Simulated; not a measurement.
The system is BiBrO.

```
CELL_PARAMETERS angstrom
3.91600 0.00000 0.00000
0.00000 3.91600 0.00000
0.00000 0.00000 8.07700
ATOMIC_POSITIONS crystal
Bi 0.50000 0.00000 0.84600
Bi 0.00000 0.50000 0.15400
Br 0.50000 0.00000 0.34700
Br 0.00000 0.50000 0.65300
O 0.50000 0.50000 0.00000
O 0.00000 0.00000 0.00000
```

Base run:

```yaml
Program: an electronic-structure code
Functional: r2SCAN
Potentials_or_basis: built-in PAW
Cutoff: "500 eV (not typed: the program's choice for these potentials)"
k_mesh: 7 × 7 × 4
Occupations: fermi-dirac, width 0.05 eV
Spin: no spin polarisation
```

Its results: band gap on the k mesh 2.56 eV, indirect (least direct gap 2.76 eV); pressure 1.5 GPa; largest force 0.090 eV/Å.

The run is repeated on the same cell with these changes: functional from r2SCAN to PBEsol; cutoff from 500 eV (not typed: the program's choice for these potentials) to 420 eV (not typed: the program's choice for these potentials). What comes out?

Band gap on the k mesh 2.08 eV, indirect (least direct gap 2.27 eV); pressure 0.0 GPa; largest force 0.158 eV/Å.

r2SCAN gives the wider gap, since meta-GGAs in the generalised Kohn-Sham scheme recover part of the derivative discontinuity.

Caveats: spin-orbit coupling is left out, which as a rule narrows the gap of such compounds by several tenths of an eV; the PAW data sets come from PBE, with cores solved anew for the run's functional, which leaves a small shift of forces and pressure.

Wall time of the runs with 6 atoms in the input: PBEsol band structure, 14 s; r2SCAN band structure, 25 s. They ran on 2 threads of Intel Xeon Platinum 8259CL (Skylake/Cascade Lake). Launch command: `dft run input.yaml --threads 2 --pin off --max-ram 5632MiB --backend cpu --events-out ev --progress --plain --runs-dir out`. The times give a sense of scale, and aren't a controlled comparison. The hosts were shared, and the program was a development build.
